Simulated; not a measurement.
Space group I4/mcm (No. 140). a = 5.135 Å, b = 5.135 Å, c = 4.275 Å, α = 90.00°, β = 90.00°, γ = 90.00°
| atom | site | symmetry | x | y | z |
| --- | --- | --- | --- | --- | --- |
| Cr | 8h | m.2m | 0.1660 | 0.6660 | 0.0000 |
| B | 4a | 422 | 0.0000 | 0.0000 | 0.2500 |

Equation of state of this Cr2B structure (not necessarily the ground state), with shape and atoms relaxed at each volume where symmetry leaves them free. It has no gap at any of these volumes. Computed with an electronic-structure code, DFT PBE, scalar-relativistic, plane waves, PAW.

Settings: cutoff 420 eV, Γ-centred mesh 10×10×10 on the computed 6-atom cell, Gaussian smearing of 0.10 eV; no spin polarisation.

| V (Å³/atom) | E − E(largest V) (meV/atom) | P (GPa) |
| --- | --- | --- |
| 8.265 | 80.22 | 48.67 |
| 8.547 | 8.35 | 33.52 |
| 8.829 | -38.87 | 20.57 |
| 9.111 | -64.98 | 9.48 |
| 9.392 | -73.01 | -0.02 |
| 9.674 | -65.56 | -8.14 |
| 9.956 | -44.88 | -15.08 |
| 10.332 | 0.00 | -22.78 |

Fit a third-order Birch–Murnaghan equation to E(V).

V0 = 9.39 Å³/atom, B0 = 292 GPa, B0' = 4.2.

Cost: 8 runs of about 8.2 core-minutes in all, on Arm Neoverse V1 (shared hosts).